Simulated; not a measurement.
## Relaxing bismuth (A7 rhombohedral)

These are results of DFT, BLYP, plane waves (420 eV) with PAW, scalar-relativistic, not measurements. The PAW files were generated under PBE, with cores re-solved for the functional.

k-point mesh 9×9×9, Fermi-Dirac smearing 0.1 eV, no spin polarisation. Cell and atoms relax.

Starting structure:

```yaml
crystal:
  lattice:
    - [2.2731662949, 1.3124131722, 3.9539659786]
    - [-2.2731662949, 1.3124131722, 3.9539659786]
    - [0.0, -2.6248263445, 3.9539659786]
  atoms:
    - { symbol: Bi, position: [0.237, 0.237, 0.237] }
    - { symbol: Bi, position: [0.763, 0.763, 0.763] }
hamiltonian:
  xc: blyp
  pseudopotentials:
    kind: paw
    paw:
      Bi: "pseudopotentials/Bi.paw"
basis:
  ecutwfc: 420
  fft_grid_basis: typed
kpoints:
  mp_grid: { grid: [9, 9, 9], shift: [0, 0, 0] }
magnetization:
  spin_polarized: false
scf:
  occupations: { method: fermi_dirac, width: 0.1 }
relax:
  max_steps: 60
  f_tol: 0.01
  cell: {}
```

Task: The pressure at the start is 4.2 GPa. By how much does the volume change?

Result: From 35.39 to 42.45 Å³ per atom, 20.0 %. The final cell has a = 4.639 Å, c = 13.669 Å (c/a = 2.947).

Task: How much energy does the relaxation gain?

Result: 73.4 meV per atom.

Path of the relaxation (the plane waves are chosen anew near the end, which can shift the energy a little):

```tsv
step	E − E(final) (meV/atom)	V (Å³/atom)	P (GPa)	max force (eV/Å)
0	73.38	35.388	4.25	0.110
1	23.92	40.367	-0.82	0.306
2	13.62	40.100	-0.06	0.086
3	6.93	40.221	0.63	0.093
4	3.73	41.271	-0.04	0.114
5	2.87	41.467	0.04	0.013
6	2.84	41.630	0.00	0.003
7	0.70	41.630	0.07	0.004
8	0.30	41.926	0.06	0.000
9	0.15	42.389	-0.02	0.006
10	0.15	42.453	0.00	0.001
11	0.00	42.453	0.00	0.001
```

This functional, with no dispersion term, lets the cell expand far past the measured one.

A run of the BLYP relaxation behind this (2 atoms in its input) took 35 s on 4 threads (processor not recorded). The program was a development build.
